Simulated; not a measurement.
**MgTe: response to strain**

Aim: deform MgTe (equal xx and yy strain of +1 %) and compute stress, forces and field gradients with LAPW, PAW and all-electron datasets made for the crystal.

Program: an electronic-structure code. Level of theory: DFT PBEsol, scalar-relativistic. These are calculated values, not measurements.

## 1. Starting point

The structure is hexagonal, space group P6_3mc (No. 186). Conventional cell: a = 4.540 Å, b = 4.540 Å, c = 7.395 Å, α = 90.00°, β = 90.00°, γ = 120.00°. Mg (site symmetry 3m) is surrounded by 4 Te at 2.74 to 2.79 Å. Te (site symmetry 3m) has 4 Mg at 2.74 to 2.79 Å as nearest neighbours.

Coordinates:

```xyz
4
Lattice="4.5400 0.0000 0.0000 -2.2700 3.9318 0.0000 0.0000 0.0000 7.3950" Properties=species:S:1:pos:R:3 pbc="T T T"
Mg    0.0000    2.6212    0.0000
Mg    2.2700    1.3106    3.6975
Te    0.0000    2.6212    2.7361
Te    2.2700    1.3106    6.4336
```

Atoms are numbered in the order of the input: Mg1, Mg2, Te3, Te4.

## 2. The deformed structure

Space group P6_3mc before, P6_3mc after.

## 3. All-electron LAPW

File input.yaml:

```yaml
crystal:
  lattice:
    - [4.585402041, 0.0, 0.0]
    - [-2.2927010205, 3.971074654, 0.0]
    - [0.0, 0.0, 7.395]
  atoms:
    - { symbol: Mg, position: [0.3333333333, 0.6666666667, 0.0] }
    - { symbol: Mg, position: [0.6666666667, 0.3333333333, 0.5] }
    - { symbol: Te, position: [0.3333333333, 0.6666666667, 0.37] }
    - { symbol: Te, position: [0.6666666667, 0.3333333333, 0.87] }
kpoints:
  mp_grid: { grid: [9, 9, 5] }
  band_path:
    path:
      - [0.0, 0.0, 0.0]
      - [0.5, 0.0, 0.0]
      - [0.3333333333, 0.3333333333, 0.0]
      - [0.0, 0.0, 0.0]
      - [0.0, 0.0, 0.5]
      - [0.5, 0.0, 0.5]
      - [0.3333333333, 0.3333333333, 0.5]
      - [0.0, 0.0, 0.5]
      - [0.5, 0.0, 0.5]
    npoints: 5
scf:
  occupations: { method: fermi_dirac, width: 0.03 }
hamiltonian:
  xc: pbesol
  pseudopotentials: { kind: all_electron, lapw: { basis_error: 0.0005 } }
output:
  forces: true
  stress: true
  eigenvalues: true
```

Started as:

```bash
> dft run input.yaml --threads 1 --pin off --max-ram 6144MiB --backend cpu --events-out ev --progress --plain --runs-dir out
```

Standard output, cut to the lines that bear on the results:

```text
LAPW: plane waves up to 7.780 Å⁻¹, error target 5.0e-4 eV per atom; small_component_spin mean_spin; Mg in spheres of 1.252 Å, 10 of its electrons in bands, Dirac shells []; Te in spheres of 1.484 Å, 24 of its electrons in bands, Dirac shells []
[...]
Pseudopotentials: kind: all_electron
Pseudopotential: Mg, LAPW, valence charge 10, Koelling and Harmon's equation, gaussian nucleus
Pseudopotential: Te, LAPW, valence charge 24, Koelling and Harmon's equation, gaussian nucleus
Functional definition: PBEsol
[...]
Crystal: 4 atoms, lattice volume = 134.655 Å³
Basis set: ecut = 230.60958591257256 eV, 1087 PW (Γ), exchange–correlation at level 2
Bands: 41, of which v1, the nominal top of the filled ones, is band 34 counted from 1 (33 counted from 0)
Symmetry: 12 space group operations
Space group: P63mc (ITA 186), of the structure as read, at distance tolerance 5.1e-5 Å
k-points: 36 of 405 (time reversal used)
[...]
SCF iter   1: F=—  HF=-380494.841823 eV  |F-HF|=—  |Δ(HF+E_count)|=         —  Δρ=2.12e-2  dr2=1.28e0  ethr=1.89e-3  ⟨swp⟩=2.1  Hψ=9704  notcnv=0
[...]
the basis was enlarged: its passes take 382.4 KiB over the memory plan, 1 of 1 planned eigensolver slots
[...]
SCF iter   8: F=-380494.473309 eV  HF=-380494.473309 eV  |F-HF|=9.10e-8  |Δ(HF+E_count)|=   3.80e-6  Δρ=5.92e-6  dr2=6.93e-8  ethr=2.80e-9  ⟨swp⟩=3.0  Hψ=4536  notcnv=0
[...]
NSCF: frozen V_eff on 41 k-points
SCF converged after 8 iterations
Free energy (F): -380494.473309 eV
[...]
E sigma→0 (E₀):  -380494.473309 eV
Fermi energy:    6.390732 eV
[...]
--- Forces (eV/Å), atoms counted from 1 ---
  atom   1  Mg     0.00000000    -0.00000000    -0.27313691
  atom   2  Mg     0.00000000     0.00000000    -0.27313691
  atom   3  Te     0.00000000     0.00000000     0.27309489
  atom   4  Te    -0.00000000    -0.00000000     0.27309489
[...]
--- Stress (GPa, compression-positive) ---
       -0.806441       0.000000       0.000000
        0.000000      -0.806441       0.000000
        0.000000       0.000000       0.876308
  P = ⅓ Tr σ = -0.2455 GPa (-2.455 kbar)
--- Band table (eV; the first three rows and the last of 36) ---
[...]
```

Wall time 2.2 min (1 thread of Arm Neoverse N1, shared host); peak memory 0.46 GiB.

Result: pressure -0.25 GPa; gap 2.34 eV, direct at Γ; largest force 0.273 eV/Å.

## 4. Frozen-core PAW

File input.yaml:

```yaml
crystal:
  lattice:
    - [4.585402041, 0.0, 0.0]
    - [-2.2927010205, 3.971074654, 0.0]
    - [0.0, 0.0, 7.395]
  atoms:
    - { symbol: Mg, position: [0.3333333333, 0.6666666667, 0.0] }
    - { symbol: Mg, position: [0.6666666667, 0.3333333333, 0.5] }
    - { symbol: Te, position: [0.3333333333, 0.6666666667, 0.37] }
    - { symbol: Te, position: [0.6666666667, 0.3333333333, 0.87] }
kpoints:
  mp_grid: { grid: [9, 9, 5] }
scf:
  occupations: { method: fermi_dirac, width: 0.03 }
hamiltonian:
  xc: pbesol
  pseudopotentials: { kind: paw }
output:
  forces: true
  stress: true
  eigenvalues: true
  efg: { contact_densities: true }
```

Started as:

```bash
> dft run input.yaml --threads 1 --pin off --max-ram 6144MiB --backend cpu --events-out ev --progress --plain --runs-dir out
```

Standard output:

```text
Te: output.efg is read without spin–orbit coupling, which moves field gradients at and beside such atoms by some per cent and up to a factor of two; PAW files take it under magnetization.noncollinear and magnetization.spin_orbit
Engine: dft
Pseudopotentials: kind: paw
Pseudopotential: Mg, paw, valence charge 10, recommended cutoff 420 eV (normal)
Pseudopotential: Te, paw, valence charge 16, recommended cutoff 420 eV (normal)
[... 1 set-up line as earlier in the session ...]
  exchange = pbesol_x
  correlation = pbesol_c
Crystal: 4 atoms, lattice volume = 134.655 Å³
Basis set: ecut = 420 eV, 2635 PW (Γ), exchange–correlation on 64×64×100 points (8 copies of the dense FFT grid, shifted against one another)
Bands: 32, of which v1, the nominal top of the filled ones, is band 26 counted from 1 (25 counted from 0)
[... 2 set-up lines as earlier in the session ...]
k-points: 36 of 405 (time reversal used)
Non-local potential: Mg, projectors of the file, l = 0: 3, l = 1: 2, l = 2: 1
Non-local potential: Te, projectors of the file, l = 0: 2, l = 1: 2, l = 2: 2, l = 3: 2
PAW form: soft (Blöchl's): semilocal exchange-correlation on the pseudo side does not see the compensation charge
PAW frozen core: Mg, regenerated for the run's functional, and the local potential with it (the file was generated under x = pbe(κ = 0.804, μ = 0.2195149727645171), c = pbe(β = 0.06672455060314922))
PAW frozen core: Te, regenerated for the run's functional, and the local potential with it (the file was generated under x = pbe(κ = 0.804, μ = 0.2195149727645171), c = pbe(β = 0.06672455060314922))
PAW one-centre angular grid: Mg, 110 points (default); XC on 64 Gauss nodes
PAW one-centre angular grid: Te, 590 points (default); XC on 64 Gauss nodes
Initial density: superposition of atomic densities (neutral atoms: chi_scale 0, normalization atom), corrected by the library's trained network
Initial wavefunctions: pseudopotential atomic-orbital guess
Functional: x = pbesol(κ = 0.804, μ = 0.12345679012345678), c = pbesol(β = 0.046)
SCF iter   1: F=—  HF=-17630.420297 eV  |F-HF|=—  |Δ(HF+E_count)|=         —  Δρ=2.10e-3  dr2=7.28e-3  ethr=1.77e-3  ⟨swp⟩=7.9  Hψ=5655  notcnv=0  defer=2
preconditioner: auto → Resta (q_TF=auto, 2.328 Å⁻¹)  ε∞=3.3  [insulator: Δε(μ)=2.340 eV  Ē_g=8.515 eV  σ=0.030 eV  W_gap=1.00  n_scr=34 (ndim 8)  ℏωp=12.8 eV  f_vac=0.109  D(μ)=0.00/eV (n_scr^D=0)  ε∞_Penn≈3.3]
SCF iter   2: F=—  HF=-17630.416642 eV  |F-HF|=—  |Δ(HF+E_count)|=   3.65e-3  Δρ=1.09e-3  dr2=2.30e-3  ethr=1.40e-5  ⟨swp⟩=2.5  Hψ=2386  notcnv=0  defer=45
SCF iter   3: F=—  HF=-17630.416484 eV  |F-HF|=—  |Δ(HF+E_count)|=   1.58e-4  Δρ=2.52e-4  dr2=1.23e-4  ethr=4.43e-6  ⟨swp⟩=2.9  Hψ=2037  notcnv=0  defer=14
automatic band count: iteration 3 solves 31 bands in place of 32: the levels show a gap, and the empty bands left out lie too high to hold charge; the band table lists the bands solved (type scf.n_extra_bands for more)
SCF iter   4: F=—  HF=-17630.416532 eV  |F-HF|=—  |Δ(HF+E_count)|=   4.77e-5  Δρ=1.08e-4  dr2=3.12e-5  ethr=2.36e-7  ⟨swp⟩=2.0  Hψ=1744  notcnv=0  defer=14
SCF iter   5: F=—  HF=-17630.416523 eV  |F-HF|=—  |Δ(HF+E_count)|=   9.30e-6  Δρ=2.90e-5  dr2=1.56e-6  ethr=6.00e-8  ⟨swp⟩=2.0  Hψ=1744  notcnv=0  defer=14
SCF iter   6: F=-17630.416526 eV  HF=-17630.416526 eV  |F-HF|=2.36e-7  |Δ(HF+E_count)|=   3.06e-6  Δρ=5.76e-6  dr2=8.68e-8  ethr=1.92e-10  ⟨swp⟩=7.1  Hψ=5899  notcnv=0
SCF 1 converged in 6 iterations: F = -17630.416526 eV  dr2 = 8.68e-8
SCF converged after 6 iterations
Free energy (F): -17630.416526 eV
Harris-Foulkes:  -17630.416526 eV  (|F-HF|=2.36e-7)
Internal energy: -17630.416526 eV  (E = F + TS)
E sigma→0 (E₀):  -17630.416526 eV
Fermi energy:    5.464359 eV
--- Per-component energies (eV) ---
  E_band       = -1336.215267
  E_kinetic    = 513.471041
  E_local      = -6632.605435  (includes V_loc(G=0)·N_el)
  E_nonlocal   = -422.049332
  E_hartree    = 3152.599540
  E_xc         = -303.878969
  E_vxc        = -282.552462  (∫ρ·V_xc dr)
  E_paw        = -9733.897444  (= ΣΔE_a)
  E_vpaw       = -817.687304  (= ΣTr[D̂ρ^β])
  E_aug_tail   = -0.000370  (compensation charges beyond the density's cutoff)
  E_ewald      = -4204.922912
  E_core_change = 0.867355  (= ΣΔE_core)
  E_smearing   = -0.000000  (= −TS)
  E_closure    = 0.000000  (closes the sum)
  Σ components = -17630.416526   (vs F -17630.416526, Δ=0.00e0)
--- Forces (eV/Å), atoms counted from 1 ---
  atom   1  Mg    -0.00000000    -0.00000000    -0.27338683
  atom   2  Mg    -0.00000000     0.00000000    -0.27338683
  atom   3  Te     0.00000000     0.00000000     0.27341918
  atom   4  Te     0.00000000    -0.00000000     0.27341918
  max |Σ_I F_I| component: 6.47e-5 eV/Å
--- Stress (GPa, compression-positive) ---
       -0.800832       0.000000       0.000000
        0.000000      -0.800832       0.000000
       -0.000000      -0.000000       0.883386
  P = ⅓ Tr σ = -0.2394 GPa (-2.394 kbar)
--- PAW observables at the nuclei: V_zz in 10²¹ V/m², potentials from the cell's mean, atoms counted from 1 ---
  atom   1  Mg V_zz =    -0.333713   η = 0.0000   by run symmetry: allowed
            electrostatic potential = -1098.943954 V   contact ρ = 7764.147517 e/Å³
  atom   2  Mg V_zz =    -0.333713   η = 0.0000   by run symmetry: allowed
            electrostatic potential = -1098.943954 V   contact ρ = 7764.147517 e/Å³
  atom   3  Te V_zz =    -0.174669   η = 0.0000   by run symmetry: allowed
            electrostatic potential = -8643.666315 V   contact ρ = 1466621.805708 e/Å³
  atom   4  Te V_zz =    -0.174669   η = 0.0000   by run symmetry: allowed
            electrostatic potential = -8643.666315 V   contact ρ = 1466621.805708 e/Å³
--- Band table (eV; the first three rows and the last of 36) ---
  k-point 0: bands = ["-70.4876", "-70.4876", "-37.4303", "-37.4303", "-37.4303", "-37.4303", "-37.4272", "-37.4271", "-30.8094", "-30.8091", "-30.8043", "-30.8043", "-30.8042", "-30.8042", "-30.7968", "-30.7968", "-30.7965", "-30.7965", "-6.0092", "-5.3842", "0.9322", "3.7617", "3.7617", "4.2037", "4.2687", "4.2687", "6.6129", "7.1638", "9.4929", "9.4929", "9.9868"]
  k-point 1: bands = ["-70.4876", "-70.4876", "-37.4303", "-37.4303", "-37.4303", "-37.4303", "-37.4272", "-37.4271", "-30.8094", "-30.8091", "-30.8043", "-30.8043", "-30.8042", "-30.8042", "-30.7967", "-30.7967", "-30.7965", "-30.7965", "-5.9581", "-5.4547", "1.1539", "3.6408", "3.8054", "3.8054", "4.2149", "4.2149", "7.1292", "7.2659", "9.5066", "9.5066", "9.7624"]
  k-point 2: bands = ["-70.4876", "-70.4876", "-37.4303", "-37.4303", "-37.4303", "-37.4303", "-37.4271", "-37.4271", "-30.8093", "-30.8092", "-30.8043", "-30.8043", "-30.8042", "-30.8042", "-30.7967", "-30.7967", "-30.7966", "-30.7966", "-5.8171", "-5.6262", "1.7691", "2.6592", "3.9241", "3.9241", "4.0801", "4.0801", "7.5252", "7.6662", "9.6258", "9.6258", "9.7957"]
  k-point 35: bands = ["-70.4876", "-70.4876", "-37.4304", "-37.4304", "-37.4303", "-37.4303", "-37.4271", "-37.4271", "-30.8089", "-30.8089", "-30.8045", "-30.8045", "-30.8043", "-30.8042", "-30.7965", "-30.7965", "-30.7965", "-30.7964", "-5.2678", "-5.2678", "1.3243", "1.3243", "2.1841", "2.4943", "3.5397", "3.5397", "8.2338", "8.2338", "8.7867", "9.7605", "10.7460"]
```

It took 24 s on 1 thread of Arm Neoverse N1, shared host; peak memory 0.41 GiB.


(Continued in part 2 of 2.)
